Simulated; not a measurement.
Input and command of a calculation (plane waves; scalar-relativistic PAW potentials unless the input names others):

```yaml
crystal:
  lattice:
    - [6.5580811082, -1.0e-10, 0.0]
    - [-3.2790405542, -5.6794648398, 0.0]
    - [0.0, 0.0, -12.7928245273]
  atoms:
    - { symbol: W, position: [0.1609052256, 0.3248499741, 0.7491910578], spin: 0.25 }
    - { symbol: W, position: [0.6620393081, 0.3250762453, 0.7492703501], spin: 0.25 }
    - { symbol: W, position: [0.1684816899, 0.8391341746, 0.7491528012] }
    - { symbol: W, position: [0.6696929662, 0.8416025447, 0.74937891], spin: 0.25 }
    - { symbol: W, position: [0.8328197441, 0.1671270474, 0.2515964344] }
    - { symbol: W, position: [0.3328959447, 0.1673647913, 0.251723881] }
    - { symbol: W, position: [0.8329127319, 0.6676927314, 0.2516848218] }
    - { symbol: W, position: [0.3332359331, 0.6676589409, 0.2516897356] }
    - { symbol: As, position: [0.8322146258, 0.16649221, 0.6127270814], spin: 0.25 }
    - { symbol: Se, position: [0.3328929863, 0.16748736, 0.6157937603] }
    - { symbol: Se, position: [0.8314242305, 0.6653692536, 0.6193658398] }
    - { symbol: Se, position: [0.3319962205, 0.6653480653, 0.6193881676] }
    - { symbol: Se, position: [0.1663675094, 0.3342270508, 0.1199320488] }
    - { symbol: Se, position: [0.6663122966, 0.3342044165, 0.1199543706] }
    - { symbol: Se, position: [0.1662435433, 0.8339911861, 0.1198160248] }
    - { symbol: Se, position: [0.6662288751, 0.8339792589, 0.1196682769] }
    - { symbol: Se, position: [0.832361014, 0.1667171921, 0.8828184139] }
    - { symbol: Se, position: [0.3314140357, 0.1649453906, 0.8829365416] }
    - { symbol: Se, position: [0.8322221384, 0.6656394675, 0.8793605218] }
    - { symbol: Se, position: [0.3312623584, 0.6655195941, 0.8792600599] }
    - { symbol: Se, position: [0.1657165232, 0.3338836957, 0.3833576847] }
    - { symbol: Se, position: [0.6666246272, 0.3338417102, 0.3833382676] }
    - { symbol: Se, position: [0.1661596971, 0.8337988725, 0.3833002469] }
    - { symbol: Se, position: [0.6666093324, 0.8347842559, 0.3835987482] }
  host:
    lattice:
      - [3.2790405541, 0.0, 0.0]
      - [-1.639520277, 2.8397324199, 0.0]
      - [0.0, 0.0, 12.7928245273]
    atoms:
      - { symbol: W, position: [0.6666666667, 0.3333333333, 0.2500158825] }
      - { symbol: W, position: [0.3333333333, 0.6666666667, 0.7499841175] }
      - { symbol: Se, position: [0.3333333333, 0.6666666667, 0.3816757888] }
      - { symbol: Se, position: [0.6666666667, 0.3333333333, 0.8816435852] }
      - { symbol: Se, position: [0.3333333333, 0.6666666667, 0.1183564148] }
      - { symbol: Se, position: [0.6666666667, 0.3333333333, 0.6183242112] }
basis:
  ecutwfc: 420
  xc_grid: 2
kpoints:
  mp_grid: { grid: [3, 3, 2], shift: [0.0, 0.0, 0.5] }
hamiltonian:
  xc: pbe
  dispersion: d3bj
  pseudopotentials: { kind: nc }
scf:
  occupations: { method: gaussian, width: 0.01 }
  max_iter: 80
output:
  forces: true
  eigenvalues: true
magnetization:
  spin_polarized: true
  spin_orbit: true
```

```bash
dft run input.yaml --threads 4 --pin off --max-ram 10240MiB --backend cpu --events-out ev --progress --plain --runs-dir out
```

Problem. What is wrong with this input?

Solution. The program refuses it, because of spin-orbit coupling on scalar files and without noncollinear: true (magnetization: {"spin_polarized": true} → {"spin_polarized": true, "spin_orbit": true}; hamiltonian.pseudopotentials: not typed → {"kind": "nc"}). With the sound run's settings it is accepted.

Abridged log:
```
Error: 2 input errors — fix all and re-run
  1. inconsistent input (magnetization.spin_orbit, magnetization.noncollinear): true requires noncollinear: true — spin–orbit coupling acts on 2-spinor wavefunctions; set both flags
  2. inconsistent input (magnetization.spin_orbit, hamiltonian.pseudopotentials.kind): true requires a fully-relativistic hamiltonian.pseudopotentials.kind (nc_fr or paw_fr), or kind: all_electron without datasets and paw, which then solves Dirac's equation on LAPW. paw_fr resolves this project's PAW files (source: dft) by j as it reads them
```